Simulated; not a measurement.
TiPd under pressure: fit and missing row

TiPd, Pm-3m, a = 3.155 Å. The structure is a COD entry; whether it is the stable form wasn't checked. The program: r2SCAN, PAW, 500 eV, Γ-centred 14×14×14 mesh on 2 atoms, Gaussian smearing 0.10 eV; no spin polarisation. Cell and atoms are relaxed at each pressure, and no other structure is tried, so the rows at high pressure may lie past a change of phase.

```tsv
V (Å³/atom)	P (GPa)
?	39.99
14.244	20.00
14.884	10.00
15.266	5.00
15.523	1.99
15.708	-0.01
15.906	-2.02
```

**Question.** Take V0 = 15.708 Å³/atom, count pressures from its P0 = -0.01 GPa, fit the third-order Birch–Murnaghan form to the other rows, and predict the missing volume.

**Answer.** With the Eulerian strain f = ½[(V0/V)^(2/3) − 1] and y = (P − P0)/[3f(1 + 2f)^(5/2)], the form is the line y = B0 + 1.5 B0 (B0′ − 4) f. Rows (f, y): 0.03370, 168.1; 0.01829, 166.8; 0.00961, 165.7; 0.00396, 165.1; -0.00416, 164.5. Means f = 0.01228, y = 166.04; Σ(Δf)² = 0.0008416, ΣΔfΔy = 0.08274; the slope is their ratio. y = 164.8 + 98.32 f GPa, so B0 = 164.8 GPa and B0′ = 4 + 2 × (98.32)/(3 × 164.8) = 4.40. P = 39.99 GPa is met at f = 0.05910 (y = 170.61), so V = V0 (1 + 2f)^(−3/2) = 13.284 Å³/atom. The run gave 13.282 Å³/atom, so the fit is 0.002 Å³/atom too high, a small miss on the scale of the series. The form still works here, 91 % of the fitted range beyond its end.

Time and hardware: 7 of the runs behind this (inputs of 2 atoms) needed 37 to 63 s of wall time each (median 60 s), on one thread of Arm Neoverse N1 or Arm Neoverse V2. Of these: r2SCAN cell relaxation, 37 s. Launch command: `dft run input.yaml --threads 1 --pin off --max-ram 2560MiB --backend cpu --events-out ev --progress --plain --runs-dir out`. The hosts were shared, so the times are rough. The program was a development build.
